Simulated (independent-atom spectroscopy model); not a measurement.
# Photoelectron survey of BaAlGaO₄

Material: BaAlGaO₄, density 4.417 g/cm³ (from a DFT-relaxed cell). Simulated without chemical shifts from Dirac-Slater cross sections, dipole angular factors and TPP-2M paths; analyser transmission is flat. The TPP-2M gap parameter is set to 0, which shortens the paths if the solid is an insulator. Listed are full shells bound by more than 14 eV, with kinetic energy above 150 eV and area above 1 % of the strongest (a doublet is listed only if both partners pass the cuts on binding and kinetic energy, and then whole if its stronger partner passes 1 %); Auger lines and the 2s levels of N, O and F are left out, and shallow levels are bands in real solids.

Conditions: photon energy 1486.7 eV, 54.7° between source and analyser.

```
binding energy (eV)  assignment  relative intensity
               14.8    Ba 5p3/2                 2.8
               17.0    Ba 5p1/2                 1.4
               18.7       Ga 3d                 7.4
               30.3       Ba 5s                 1.4
               72.6       Al 2p                 3.6
               89.9    Ba 4d5/2                22.8
               92.6    Ba 4d3/2                15.8
              100.0    Ga 3p3/2                13.9
              103.5    Ga 3p1/2                 7.2
              117.8       Al 2s                 4.9
              159.5       Ga 3s                 7.2
              178.6    Ba 4p3/2                17.1
              192.0    Ba 4p1/2                 8.3
              253.5       Ba 4s                 6.8
              532.0        O 1s                57.6
              780.5    Ba 3d5/2               100.0
              795.7    Ba 3d3/2                68.0
             1063.0    Ba 3p3/2                32.8
             1116.4    Ga 2p3/2                53.2
             1137.0    Ba 3p1/2                13.3
             1143.2    Ga 2p1/2                26.1
             1293.0       Ba 3s                 6.6
             1299.0       Ga 2s                10.2
```

Question: How do the shares of the listed intensity compare with the atomic fractions?

Answer: Ba: 60.8 % of the intensity, 14.3 % of the atoms; Ga: 25.6 % of the intensity, 14.3 % of the atoms; O: 11.8 % of the intensity, 57.1 % of the atoms; Al: 1.7 % of the intensity, 14.3 % of the atoms. Subshell cross sections and mean free paths differ from peak to peak.
